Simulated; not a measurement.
**Structures of BaSi6: which is lowest?**

Plane-wave DFT with scalar-relativistic PAW potentials, cutoff 420 eV, Γ-centred meshes chosen by cell and gap, Gaussian smearing with energies taken to zero width. Every cell was relaxed (cell and atoms) in a run of its own, within the symmetry of its start. Functional: PBE.

Relaxed structures (starts from databases or built by putting these elements on another compound's sites):
A. Cmcm, 14 atoms in the computed cell, a = 4.478 Å, b = 10.456 Å, c = 12.028 Å; sites (symmetry × multiplicity) Ba m2m × 4, Si m.. × 8 + m.. × 8 + m.. × 8; start: database
B. Pm-3m, 7 atoms in the computed cell, a = 5.819 Å; sites (symmetry × multiplicity) Ba m-3m × 1, Si 4m.m × 6; start: built

Question: Rank them by energy. Could pressure change the order?

Answer:
```tsv
structure	group	E − E(lowest) (meV/atom)	V (Å³/atom)	gap on mesh (eV)
A	Cmcm	0.0	20.11	0.00
B	Pm-3m	596	28.14	0.00
```

A is lowest, 596 meV/atom under B. The lowest is also the densest of these, so pressure wouldn't bring one of the others in at first order. Other structures may lie lower than all of these, and vibrations aren't counted.

Spin-orbit coupling is left out, which matters for the bands of heavy elements.

Timing: of two timed runs behind this (PBE cell relaxation; inputs of 7 to 14 atoms), the shorter took 1.9 min of wall time and the longer 11 min, on one thread of Intel Xeon Platinum 8259CL (Skylake/Cascade Lake). The hosts were shared with other jobs. The program was a development build.
